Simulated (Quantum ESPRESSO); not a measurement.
The system is HgS.

```
Hg S
1.0
     0.00000    2.92585    2.92585
     2.92585    0.00000    2.92585
     2.92585    2.92585    0.00000
Hg S
1 1
Direct
  0.00000 0.00000 0.00000
  0.75000 0.75000 0.75000
```

Measurements of this composition are mostly on another form, of space group No. 152.

Base run:

| Item | Value |
| --- | --- |
| Program | Quantum ESPRESSO 7.5 |
| Functional | PBE |
| Potentials or basis | PseudoDojo 0.5 SR PBE standard |
| Cutoff | 1225 eV |
| Density cutoff | 4898 eV |
| k mesh | 8 × 8 × 8 |
| Occupations | fermi-dirac, width 0.05 eV |
| Spin | no spin polarisation |

Its results: band gap on the k mesh, mean-field level none (metal or under the smearing width).

Problem. The run is repeated on the same cell with these changes: potentials or basis from PseudoDojo 0.5 SR PBE standard to PseudoDojo 0.4 FR PBE standard; cutoff from 1225 eV to 898 eV; density cutoff from 4898 eV to 3592 eV; spin from no spin polarisation to non-collinear spin, zero start, spin-orbit coupling. What comes out?

Solution. Band gap on the k mesh, mean-field level 0.11 eV, direct.

Wall times with 2 atoms in the input: PBE single point, 57 s; PBE single point with spin-orbit coupling, 4.2 min. They ran on one thread of Arm Neoverse V2. This isn't a like-for-like benchmark. The hosts were shared, so the times are rough.
